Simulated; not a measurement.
# TiS: the cost of one run

Method: DFT, LDA, PAW with the program's default frozen-core files, scalar-relativistic.

1 further run of the same task is left out (it didn't finish).

### Step 1. The starting structure

The structure is hexagonal, space group P-6m2 (No. 187). Conventional cell: a = 3.267 Å, b = 3.267 Å, c = 3.217 Å, α = 90.00°, β = 90.00°, γ = 120.00°. Ti (site symmetry -6m2) has 6 S at 2.48 Å as nearest neighbours. S (site symmetry -6m2) is surrounded by 6 Ti at 2.48 Å.

Structure file:

```
Ti S
1.0
     3.26717    0.00000    0.00000
    -1.63359    2.82945    0.00000
     0.00000    0.00000    3.21706
Ti S
1 1
Direct
  0.66667 0.33333 0.00000
  0.00000 0.00000 0.50000
```

Atoms are numbered in the order of the input: Ti1, S2.

### Step 2. Shortest bond scaled by 1, PAW

File input.yaml:

```yaml
crystal:
  lattice:
    - [3.2671707815, 0.0, 0.0]
    - [-1.6335853908, 2.8294528953, 0.0]
    - [0.0, 0.0, 3.21706211]
  atoms:
    - { symbol: Ti, position: [0.6666666667, 0.3333333333, 0.0] }
    - { symbol: S, position: [0.0, 0.0, 0.5] }
kpoints:
  mp_grid: { grid: [11, 11, 9] }
scf:
  occupations: { method: fermi_dirac, width: 0.05 }
hamiltonian:
  xc: lda
  pseudopotentials: { kind: paw }
output:
  forces: true
  stress: true
  eigenvalues: true
  efg: { contact_densities: true }
  populations: true
```

Launch:

```
$ dft run input.yaml --threads 1 --pin off --max-ram 2048MiB --backend cpu --events-out ev --progress --plain --runs-dir out
```

**Question.** How long does this run take on 1 thread of AMD EPYC 9R45 (Zen 5), shared host, and how much memory does it need?

About 1.8 s, with a peak of 0.4 GiB.
